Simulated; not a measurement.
Input and command of a calculation (plane waves; scalar-relativistic PAW potentials unless the input names others):

```yaml
crystal:
  lattice:
    - [2.9029038208, -2.5888014726, 0.0166874682]
    - [2.9029038208, 2.5888014726, 0.0166874682]
    - [-2.6252363435, 0.0, 5.0872750641]
  atoms:
    - { symbol: Ta, position: [0.2312115468, 0.1509661098, 0.2922341406] }
    - { symbol: Ta, position: [0.8490338902, 0.7687884532, 0.7077658594] }
    - { symbol: O, position: [0.6331897694, 0.2241584648, 0.6514832749] }
    - { symbol: O, position: [0.2412721201, 0.1119475761, 0.9563142977] }
    - { symbol: O, position: [0.2723977143, 0.7276022857, 0.5] }
    - { symbol: O, position: [0.8880524239, 0.7587278799, 0.0436857023] }
    - { symbol: O, position: [0.7758415352, 0.3668102306, 0.3485167251] }
basis:
  ecutwfc: 420
kpoints:
  mp_grid: { grid: [8, 8, 6] }
hamiltonian:
  xc: pbesol
scf:
  OCCUPATIONS: { method: gaussian, width: 0.05 }
  max_iter: 50
output:
  forces: true
  eigenvalues: true
  stress: true
```

```bash
dft run input.yaml --threads 2 --pin off --max-ram 5120MiB --backend cpu --events-out ev --progress --plain --runs-dir out
```

Problem. What is wrong with this input?

Solution. The program refuses it, because of a misspelt key (the key scf.occupations typed as OCCUPATIONS). With the key spelt rightly it is accepted.

Abridged log:
```
Error: YAML parse error: error: line 21 column 3: unknown field `OCCUPATIONS`, expected one of max_iter, algorithm, n_extra_bands, self_checks, convergence, lower_state_search, omitted_lower_state_checks, lower_solution_reach, mixing, occupations, eigensolver, initial_density, exx
  --> <input>:21:3
   |
19 |   xc: pbesol
20 | scf:
21 |   OCCUPATIONS: { method: gaussian, width: 0.05 }
   |   ^ unknown field `OCCUPATIONS`, expected one of max_iter, algorithm, n_extra_bands, self_checks, convergence, lower_state_search, omitted_lower_state_checks, lower_solution_reach, mixing, occupations, eigensolver, initial_density, exx
22 |   max_iter: 50
23 | output:
   |
```